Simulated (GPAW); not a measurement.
Set up this calculation in GPAW 26.7.0, as an ASE script.

```
Task                : band structure
Functional          : LDA
Potentials or basis : the program's PAW data sets (release 1.2.1) made for this functional
Cutoff              : 800 eV
Basis               : pw
k mesh              : 5 × 5 × 6
Occupations         : fermi-dirac, width 0.05 eV
Spin                : no spin polarisation
Maxiter             : 150
Band path           : GXMGZRAZ,XR,MA
Band points         : 60
```

The system is LaN.

```
La N
1.0
     4.45848    0.00000    0.00000
     0.00000    4.45848    0.00000
     0.00000    0.00000    3.75611
La N
2 2
Cartesian
  0.0000 2.2292 2.7739
  2.2292 0.0000 0.9822
  0.0000 0.0000 0.0000
  2.2292 2.2292 0.0000
```

The cell comes from a database or a generator and needn't be the stable form of this composition.

The input as run:

run.py

```python
from ase import Atoms
from ase.dft.bandgap import bandgap
from ase.io import write
from ase.units import GPa
from gpaw import GPAW, PW

atoms = Atoms(['La', 'La', 'N', 'N'],
              cell=[[4.458485, 0.0, 0.0],
                    [0.0, 4.458485, 0.0],
                    [0.0, 0.0, 3.756109]],
              scaled_positions=[[0.0, 0.5, 0.73851],
                                [0.5, 0.0, 0.26149],
                                [0.0, 0.0, 0.0],
                                [0.5, 0.5, 0.0]],
              pbc=True)

calc = GPAW(mode=PW(800),
            xc='LDA',
            kpts={'size': (5, 5, 6), 'gamma': True},
            occupations={'name': 'fermi-dirac', 'width': 0.05},
            nbands=36,
            convergence={'density': 1e-05, 'energy': 1e-05},
            maxiter=150,
            txt='gpaw.txt')
atoms.calc = calc
energy = atoms.get_potential_energy()
forces = atoms.get_forces()
stress = atoms.get_stress()
calc.write('gs.gpw')
write('result.traj', atoms)
print(f'Energy: {energy:.6f} eV')
print('Forces (eV/A):')
print(forces.round(4))
print('Stress (GPa):', (stress / GPa).round(3))
print('Fermi level:', round(calc.get_fermi_level(), 4), 'eV')
print(f'Gap: {bandgap(calc)[0]:.4f} eV, direct: {bandgap(calc, direct=True)[0]:.4f} eV')

path = atoms.cell.bandpath('GXMGZRAZ,XR,MA', npoints=60, eps=1e-4)
bs_calc = calc.fixed_density(kpts=path, symmetry='off', nbands=54,
                             convergence={'bands': 'CBM+6.0', 'eigenstates': 1e-6}, txt='bands.txt')
bs = bs_calc.band_structure()
bs.write('bs.json')
print(f'Gap on the path: {bandgap(bs_calc)[0]:.4f} eV')
```

Potentials or basis: the program's PAW data sets (release 1.2.1) made for this functional, pw.

Launch:

```console
$ OMP_NUM_THREADS=1 python run.py
```

Results of the run:

| Item | Value |
| --- | --- |
| Pressure | -6.7 GPa |
| Largest force | 0.226 eV/Å |
| Band gap on the k mesh | 1.59 eV, indirect (least direct gap 1.88 eV) |
| Band gap along the path | 1.59 eV, indirect (least direct gap 1.88 eV) |

Caveat: one-centre terms of the f shell are cut off; spin-orbit coupling is left out, which moves the levels of the heavy elements.

Wall time 3.3 min on 1 thread of Arm Neoverse V1, on a shared host, peak memory 0.6 GiB.
